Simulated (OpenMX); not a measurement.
# W (Im-3m) in OpenMX: further runs

One crystal, W, is run at these levels: PBE; tasks: band structure.

Everything below comes from runs of OpenMX 3.8.5. Logs are shortened: lines on timing, memory, paths and dates and some standing lists are left out, and cuts for length are marked.

## 1. The structure

The structure is cubic, space group Im-3m (No. 229). The conventional cell has a = 3.165 Å, b = 3.165 Å, c = 3.165 Å, α = 90.00°, β = 90.00°, γ = 90.00°. W (site symmetry m-3m) has 8 W at 2.74 Å as nearest neighbours.

## 2. Band structure, PBE

File W.dat:

```
System.CurrrentDirectory             ./
System.Name                          W
DATA.PATH                            ./DFT_DATA13
level.of.stdout                      1
level.of.fileout                     0
Species.Number                       1
<Definition.of.Atomic.Species
  W   W7.0-s3p2d2f1          W_PBE13
Definition.of.Atomic.Species>

Atoms.Number                         1
Atoms.SpeciesAndCoordinates.Unit     FRAC
<Atoms.SpeciesAndCoordinates
    1  W     0.0000000000    0.0000000000    0.0000000000   6.000  6.000
Atoms.SpeciesAndCoordinates>

Atoms.UnitVectors.Unit               Ang
<Atoms.UnitVectors
    -1.5823450000    1.5823450000    1.5823450000
     1.5823450000   -1.5823450000    1.5823450000
     1.5823450000    1.5823450000   -1.5823450000
Atoms.UnitVectors>

scf.XcType                           GGA-PBE
scf.SpinPolarization                 off
scf.ElectronicTemperature            580.226
scf.energycutoff                     400.0
scf.maxIter                          100
scf.EigenvalueSolver                 band
scf.Kgrid                            13 13 13
scf.Mixing.Type                      rmm-diisk
scf.Init.Mixing.Weight               0.05
scf.Min.Mixing.Weight                0.001
scf.Max.Mixing.Weight                0.3
scf.Mixing.History                   25
scf.Mixing.StartPulay                8
scf.criterion                        1.0e-8
scf.stress.tensor                    on
MD.Type                              nomd
Band.dispersion                      on
Band.Nkpath                          6
<Band.kpath
   17   0.000000  0.000000  0.000000    0.500000 -0.500000  0.500000  G H
   12   0.500000 -0.500000  0.500000    0.000000  0.000000  0.500000  H N
   12   0.000000  0.000000  0.500000    0.000000  0.000000  0.000000  N G
   15   0.000000  0.000000  0.000000    0.250000  0.250000  0.250000  G P
   15   0.250000  0.250000  0.250000    0.500000 -0.500000  0.500000  P H
    9   0.250000  0.250000  0.250000    0.000000  0.000000  0.500000  P N
Band.kpath>
```

Potentials or basis: OpenMX 2013 PBE set, W7.0-s3p2d2f1, grid cutoff 400 Ry.

Started as:

```
$ openmx W.dat -nt 1 > W.std
```

W.out:

```text
Required cutoff energy (Ryd) for 3D-grids = 400.0000
      Used cutoff energy (Ryd) for 3D-grids = 402.3437, 402.3437, 402.3437
  Num. of grids of a-, b-, and c-axes = 27, 27, 27

  Num.Grid1.    27
  Num.Grid2.    27
  Num.Grid3.    27

  Cell_Volume =    106.944889448520 (Bohr^3)
  GridVol     =      0.005433363280 (Bohr^3)
  Cell vectors (bohr) of the grid cell (gtv)
    gtv_a = -0.110748091459,  0.110748091459,  0.110748091459
    gtv_b =  0.110748091459, -0.110748091459,  0.110748091459
    gtv_c =  0.110748091459,  0.110748091459, -0.110748091459
    |gtv_a| =  0.191821321249
    |gtv_b| =  0.191821321249
    |gtv_c| =  0.191821321249

***********************************************************

***********************************************************
                  SCF history at MD= 1
***********************************************************

   SCF=   1  NormRD=  1.000000000000  Uele= -11.476687375958
   SCF=   2  NormRD=  0.601081521869  Uele= -11.500726328180
   SCF=   3  NormRD=  0.540750988165  Uele= -11.533661020453
   SCF=   4  NormRD=  0.336520194357  Uele= -11.645426809326
   SCF=   5  NormRD=  0.215624587763  Uele= -11.707897062737
   SCF=   6  NormRD=  0.142007008805  Uele= -11.742730911587
   SCF=   7  NormRD=  0.095663387811  Uele= -11.762137416664
   SCF=   8  NormRD=  0.065525949740  Uele= -11.772956849428
   SCF=   9  NormRD=  0.003933168233  Uele= -11.787250257719
   SCF=  10  NormRD=  0.000119976592  Uele= -11.786863032241
   SCF=  11  NormRD=  0.000003505127  Uele= -11.786868456930
   SCF=  12  NormRD=  0.000001161463  Uele= -11.786866008261
   SCF=  13  NormRD=  0.000000244871  Uele= -11.786866488609
   SCF=  14  NormRD=  0.000000115529  Uele= -11.786866558219
   SCF=  15  NormRD=  0.000000005235  Uele= -11.786866617986
   SCF=  16  NormRD=  0.000000000208  Uele= -11.786866620709

***********************************************************
        Total energy (Hartree) at MD = 1
***********************************************************

  Uele.        -11.786866620709

  Ukin.         17.878638861557
  UH0.        -849.510446910085
  UH1.           0.008611305773
  Una.         -19.895565824779
  Unl.          -0.350660381180
  Uxc0.         -7.717940117267
  Uxc1.         -7.717940117267
  Ucore.       813.369187702384
  Uhub.          0.000000000000
  Ucs.           0.000000000000
  Uzs.           0.000000000000
  Uzo.           0.000000000000
  Uef.           0.000000000000
  UvdW           0.000000000000
  Utot.        -53.936115480865

  Note:

  Utot = Ukin+UH0+UH1+Una+Unl+Uxc0+Uxc1+Ucore+Uhub+Ucs+Uzs+Uzo+Uef+UvdW

  Uene:   band energy
[... 54 lines left out ...]
    5   -0.40544160628279  -0.40544160628279
    6   -0.20227933005980  -0.20227933005980
    7   -0.11946568944039  -0.11946568944039
    8   -0.05067030435455  -0.05067030435455
    9    0.10620391827494   0.10620391827494
   10    0.12978789700753   0.12978789700753
   11    0.19504035829552   0.19504035829552
   12    0.58039053915518   0.58039053915518
   13    0.60746740183381   0.60746740183381
   14    0.67329888025567   0.67329888025567
   [... 12 higher levels ...]

   [... 1096 further k-points ...]

   kloop=1098
   k1=   0.00000 k2=  -0.00000 k3=   0.00000

    1   -1.59470817594367  -1.59470817594367
    2   -1.59470813425988  -1.59470813425988
    3   -1.59464070476861  -1.59464070476861
    4   -0.57694232947458  -0.57694232947458
    5   -0.27024947621597  -0.27024947621597
    6   -0.26922546572694  -0.26922546572694
    7   -0.26922541134923  -0.26922541134923
    8   -0.13971537457332  -0.13971537457332
    9   -0.13971537091989  -0.13971537091989
   10    0.29418133503968   0.29418133503968
   11    0.29418138430709   0.29418138430709
   12    0.29422522533776   0.29422522533776
   13    0.99540180737539   0.99540180737539
   14    0.99553776962344   0.99553776962344
   [... 12 higher levels ...]

***********************************************************
                   Mulliken populations
***********************************************************

  Total spin moment (muB)   0.000000000

                    Up spin      Down spin     Sum           Diff
      1    W      6.000000000  6.000000000  12.000000000   0.000000000

 Sum of MulP: up   =     6.00000 down          =     6.00000
              total=    12.00000 ideal(neutral)=    12.00000

  Decomposed Mulliken populations

    1    W          Up spin      Down spin     Sum           Diff
            multiple
  s           0    0.321871015  0.321871015   0.643742029   0.000000000
   sum over m      0.321871015  0.321871015   0.643742029   0.000000000
  s           1    0.003764420  0.003764420   0.007528839   0.000000000
   sum over m      0.003764420  0.003764420   0.007528839   0.000000000
  s           2   -0.000764277 -0.000764277  -0.001528555   0.000000000
   sum over m     -0.000764277 -0.000764277  -0.001528555   0.000000000
   sum over m+mul  0.324871157  0.324871157   0.649742313   0.000000000
  px          0    0.991727608  0.991727608   1.983455215   0.000000000
  py          0    0.991727608  0.991727608   1.983455217   0.000000000
  pz          0    0.991727578  0.991727578   1.983455156   0.000000000
   sum over m      2.975182794  2.975182794   5.950365588   0.000000000
  px          1    0.135007488  0.135007488   0.270014976   0.000000000
  py          1    0.135007497  0.135007497   0.270014994   0.000000000
  pz          1    0.135007507  0.135007507   0.270015013   0.000000000
   sum over m      0.405022492  0.405022492   0.810044983   0.000000000
   sum over m+mul  3.380205286  3.380205286   6.760410571   0.000000000
  d3z^2-r^2   0    0.371312123  0.371312123   0.742624247   0.000000000
  dx^2-y^2    0    0.371312095  0.371312095   0.742624190   0.000000000
  dxy         0    0.504866275  0.504866275   1.009732549   0.000000000
  dxz         0    0.504866223  0.504866223   1.009732445   0.000000000
  dyz         0    0.504866249  0.504866249   1.009732499   0.000000000
   sum over m      2.257222965  2.257222965   4.514445931   0.000000000
  d3z^2-r^2   1   -0.034330931 -0.034330931  -0.068661862   0.000000000
  dx^2-y^2    1   -0.034331081 -0.034331081  -0.068662161   0.000000000
  dxy         1   -0.021745756 -0.021745756  -0.043491511   0.000000000
  dxz         1   -0.021745770 -0.021745770  -0.043491540   0.000000000
  dyz         1   -0.021745758 -0.021745758  -0.043491516   0.000000000
   sum over m     -0.133899296 -0.133899296  -0.267798591   0.000000000
   sum over m+mul  2.123323670  2.123323670   4.246647339   0.000000000
  f5z^2-3r^2  0    0.016680135  0.016680135   0.033360270   0.000000000
  f5xz^2-xr^2 0    0.029545413  0.029545413   0.059090827   0.000000000
  f5yz^2-yr^2 0    0.029545433  0.029545433   0.059090865   0.000000000
  fzx^2-zy^2  0    0.037264613  0.037264613   0.074529225   0.000000000
  fxyz        0    0.009765633  0.009765633   0.019531267   0.000000000
  fx^3-3*xy^2 0    0.024399327  0.024399327   0.048798654   0.000000000
  f3yx^2-y^3  0    0.024399334  0.024399334   0.048798668   0.000000000
   sum over m      0.171599888  0.171599888   0.343199776   0.000000000
   sum over m+mul  0.171599888  0.171599888   0.343199776   0.000000000

***********************************************************
       xyz-coordinates (Ang) and forces (Hartree/Bohr)
***********************************************************

<coordinates.forces
  1
    1     W     0.00000   0.00000   0.00000   0.000000000000  0.000000000000  0.000000000000
coordinates.forces>

***********************************************************
       Fractional coordinates of the final structure
***********************************************************

     1      W     0.00000000000000   0.00000000000000   0.00000000000000
```

Wall time 88 s (1 thread of Arm Neoverse V2, shared host); peak memory 0.55 GiB.

What came out:

```yaml
Free_energy: -1467.6781 eV
Pressure: 6.2 GPa
Band_gap_along_the_path: none (metal or under the smearing width)
```

Levels at the corners of the path, in eV from the Fermi level:
| point | band 3 | band 4 | band 5 | band 6 | band 7 | band 8 | band 9 | band 10 |
| --- | --- | --- | --- | --- | --- | --- | --- | --- |
| Γ | -37.32 | -9.63 | -1.28 | -1.25 | -1.25 | 2.27 | 2.27 | 14.08 |
| H | -38.27 | -5.87 | -5.87 | 5.13 | 5.15 | 5.15 | 8.37 | 8.39 |
| N | -37.33 | -6.27 | -3.58 | 0.88 | 2.13 | 3.11 | 6.12 | 11.14 |
| Γ | -37.32 | -9.63 | -1.28 | -1.25 | -1.25 | 2.27 | 2.27 | 14.08 |
| P | -37.98 | -2.94 | -2.92 | -2.92 | 3.24 | 3.24 | 6.65 | 12.58 |
| H|P | -38.27 | -5.87 | -5.87 | 5.13 | 5.15 | 5.15 | 8.37 | 8.39 |
| N | -37.33 | -6.27 | -3.58 | 0.88 | 2.13 | 3.11 | 6.12 | 11.14 |

Caveat: spin-orbit coupling is left out, which moves the levels of the heavy elements; the basis of atomic orbitals isn't converged, which shifts pressures, moduli and gaps.

## 3. Band structure, PBE, non-collinear spin, zero start, spin-orbit coupling

File W.dat:

```
System.CurrrentDirectory             ./
System.Name                          W
DATA.PATH                            ./DFT_DATA13
level.of.stdout                      1
level.of.fileout                     1
Species.Number                       1
<Definition.of.Atomic.Species
  W   W7.0-s3p2d2f1          W_PBE13
Definition.of.Atomic.Species>

Atoms.Number                         1
Atoms.SpeciesAndCoordinates.Unit     FRAC
<Atoms.SpeciesAndCoordinates
    1  W     0.0000000000    0.0000000000    0.0000000000   6.000  6.000     0.00    0.00    0.00    0.00  0  off
Atoms.SpeciesAndCoordinates>

Atoms.UnitVectors.Unit               Ang
<Atoms.UnitVectors
    -1.5823450000    1.5823450000    1.5823450000
     1.5823450000   -1.5823450000    1.5823450000
     1.5823450000    1.5823450000   -1.5823450000
Atoms.UnitVectors>

scf.XcType                           GGA-PBE
scf.SpinPolarization                 nc
scf.SpinOrbit.Coupling               on
scf.ElectronicTemperature            580.226
scf.energycutoff                     400.0
scf.maxIter                          100
scf.EigenvalueSolver                 band
scf.Kgrid                            9 9 9
scf.Mixing.Type                      rmm-diisk
scf.Init.Mixing.Weight               0.05
scf.Min.Mixing.Weight                0.001
scf.Max.Mixing.Weight                0.3
scf.Mixing.History                   25
scf.Mixing.StartPulay                8
scf.criterion                        1.0e-7
MD.Type                              nomd
Band.dispersion                      on
Band.Nkpath                          6
<Band.kpath
   13   0.000000  0.000000  0.000000    0.500000 -0.500000  0.500000  G H
    9   0.500000 -0.500000  0.500000    0.000000  0.000000  0.500000  H N
    9   0.000000  0.000000  0.500000    0.000000  0.000000  0.000000  N G
   11   0.000000  0.000000  0.000000    0.250000  0.250000  0.250000  G P
   11   0.250000  0.250000  0.250000    0.500000 -0.500000  0.500000  P H
    6   0.250000  0.250000  0.250000    0.000000  0.000000  0.500000  P N
Band.kpath>
```

Potentials or basis: OpenMX 2013 PBE set, W7.0-s3p2d2f1, grid cutoff 400 Ry.

Started as:

```
$ openmx W.dat -nt 1 > W.std
```

It took 2.6 min on 1 thread of Arm Neoverse V2, shared host; peak memory 0.63 GiB.

Results (log left out):

| Property | Result |
| --- | --- |
| Free energy | -1474.6843 eV |
| Band gap along the path | none (metal or under the smearing width) |
| Net moment | 0.00 μB per cell |

Levels at the corners of the path, in eV from the Fermi level:
```tsv
point	band 8	band 9	band 10	band 11	band 12	band 13	band 14	band 15	band 16	band 17
Γ	-9.66	-1.48	-1.48	-1.46	-1.46	-0.95	-0.95	2.33	2.33	2.33
H	-5.91	-5.91	-5.91	4.90	4.90	4.91	4.91	5.63	5.63	6.43
N	-6.31	-3.62	-3.62	0.54	0.54	2.11	2.11	3.12	3.12	6.14
Γ	-9.66	-1.48	-1.48	-1.46	-1.46	-0.95	-0.95	2.33	2.33	2.33
P	-3.42	-2.87	-2.87	-2.86	-2.86	3.25	3.25	3.25	3.25	6.64
H|P	-5.91	-5.91	-5.91	4.90	4.90	4.91	4.91	5.63	5.63	6.43
N	-6.31	-3.62	-3.62	0.54	0.54	2.11	2.11	3.12	3.12	6.14
```

Caveat: total energies with and without spin-orbit coupling shouldn't be compared in this program; the basis of atomic orbitals isn't converged, which shifts pressures, moduli and gaps.
